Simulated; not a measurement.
Bulk crystal (AlAu) after relaxation:

```
Al Au
1.0
     6.41599    0.00000    0.07205
     0.00000    3.42379    0.00000
    -0.28279    0.00000    6.40365
Al Au
4 4
Direct
  0.92421 0.75000 0.31990
  0.07579 0.25000 0.68010
  0.55376 0.75000 0.82111
  0.44624 0.25000 0.17889
  0.30877 0.75000 0.48104
  0.69123 0.25000 0.51896
  0.18840 0.75000 0.00090
  0.81160 0.25000 0.99910
```

Miller indices refer to the conventional cell of P2_1/m (No. 11), a = 6.410 Å, b = 3.424 Å, c = 6.416 Å, α = 90.00°, β = 91.89°, γ = 90.00°.

The (001) slab of 16 planes, 11.9 Å thick with 15 Å of vacuum as cut; outer planes Al (top) and Al (bottom).

Computed with DFT PBE, scalar-relativistic, plane waves, PAW. Cutoff 420 eV; k points 10×6×1 on the computed 16-atom cell (Γ-centred); Gaussian smearing, width 0.10 eV; no spin polarisation. The cell repeats along c with a dipole correction in the vacuum.

The slab's inner planes relax by over 3 % too, so it holds no bulk-like region.

Results for the relaxed slab:

For the relaxed slab, the surface energy (mean of both faces) is 1.10 J/m² and the work function is 4.32 eV.

Relaxation lowers the energy by 0.107 J/m² a face; the largest move is 0.337 Å.

```csv
plane (bottom to top),atoms,"spacing to next, bulk (Å)",relaxed (Å),change (%)
1,Al,0.722,0.422,-41.5
2,Au,0.772,0.749,-2.9
3,Au,0.882,0.882,+0.1
4,Al,0.689,0.706,+2.4
5,Al,0.882,0.948,+7.5
6,Au,0.772,0.681,-11.8
7,Au,0.722,0.758,+4.9
8,Al,0.972,0.979,+0.7
9,Al,0.722,0.758,+4.9
10,Au,0.772,0.681,-11.8
11,Au,0.882,0.948,+7.5
12,Al,0.689,0.706,+2.4
13,Al,0.882,0.882,+0.1
14,Au,0.772,0.749,-2.9
15,Au,0.722,0.422,-41.5
16,Al,,,
```

With no bulk-like middle, the error of these values can't be bounded. Other terminations of this plane can be more stable.

Spin-orbit coupling is left out, which matters for the bands of heavy elements.

Worked out: the slab's 16 atoms lie 3.021 eV above the same atoms in the bulk. Shared over two faces of 21.95 Å² this is 68.8 meV/Å², and 1 eV/Å² is 16.02 J/m², which gives 1.10 J/m². The cut crosses 4 bonds a cell (neighbours within 10 % of the shortest distances), so each costs 0.76 eV on this count.

Wall-clock times, where recorded: PBE single point (2 runs, 8 to 16 atoms), 5.5 to 25 s each; PBE cell relaxation (8 atoms), 37 s; PBE relaxation (16 atoms), 1.9 min. They ran on 4 threads of Intel Xeon 6975P-C (Granite Rapids). Launch command: `dft run input.yaml --threads 4 --pin off --max-ram 7168MiB --backend cpu --events-out ev --progress --plain --runs-dir out`. The times give a sense of scale, and aren't a controlled comparison. The hosts were shared with other jobs. The program was a development build.
